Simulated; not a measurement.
# ScRu (CsCl-type structure)

**What was measured.** A cell as deposited of cubic ScRu (space group Pm-3m), temperature not stated, from the Crystallography Open Database (1962), has a = 3.203 Å and 16.43 Å³/atom.

Level of theory: DFT, PBEsol, scalar-relativistic, no spin polarisation; plane waves to 420 eV with PAW datasets, 10×10×10 k-mesh, Gaussian smearing of 0.05 eV. The datasets are the program's generated set soft_2.

```cif
data_structure
_symmetry_space_group_name_H-M 'Pm-3m'
_symmetry_Int_Tables_number 221
_cell_length_a 3.1650
_cell_length_b 3.1650
_cell_length_c 3.1650
_cell_angle_alpha 90.000
_cell_angle_beta 90.000
_cell_angle_gamma 90.000
_cell_volume 31.71
loop_
_atom_site_label
_atom_site_type_symbol
_atom_site_symmetry_multiplicity
_atom_site_Wyckoff_symbol
_atom_site_fract_x
_atom_site_fract_y
_atom_site_fract_z
_atom_site_occupancy
Sc1 Sc 1 a 0.00000 0.00000 0.00000 1
Ru1 Ru 1 b 0.50000 0.50000 0.50000 1
```

The start was a prototype's sites filled with these elements; the Crystallography Open Database holds the compound in this structure.

The cell above was scaled in volume, its shape and atoms being fixed by the lattice's symmetry. Energies are counted from the cell above.

The cell is relaxed to zero pressure at this level.

| V (Å³/atom) | ΔE (meV/atom) | P (GPa) |
| --- | --- | --- |
| 15.22 | 12.7 | 6.8 |
| 15.54 | ? | ? |
| 15.85 | 0.0 | 0.0 |
| 16.17 | 3.1 | -2.9 |
| 16.49 | 11.6 | -5.6 |

Question: Fill in the withheld row.

Answer: ΔE (meV/atom): 3.0, P (GPa): 3.2.

Question: What do the points give for the equilibrium volume, the bulk modulus and its pressure derivative (third-order Birch–Murnaghan)?

Answer: V0 = 15.85 Å³/atom, B0 = 153 GPa, B0′ = 4.2.

B0·V0 = 153.0 GPa × 15.85 Å³ = 15.14 eV/atom sets the scale: near the minimum ΔE ≈ ½ B0 V0 x², with x = V/V0 − 1, and a pressure of 1.5 GPa squeezes the volume by about 1 %. At the ends of the curve: x = −4.0 % predicts 11.8 meV/atom and the run gives 12.7; x = +4.0 % predicts 12.4 meV/atom and the run gives 11.6. Compression costs more and expansion less than the parabola says, since the crystal stiffens as it shrinks; B0′ measures that.

**Comparison.** The computed cell (3.165 Å, 15.85 Å³/atom) differs from the database's by −3.5 % in volume, about −1.2 % in length. That is a large miss for PBEsol, or the entry is off. The run is a metal.

Timing: 5 of the runs behind this (PBEsol single point; inputs of 2 atoms) took 0.4 to 0.96 s of wall time each (median 0.44 s), on 4 threads (processor not recorded). The program was a development build.
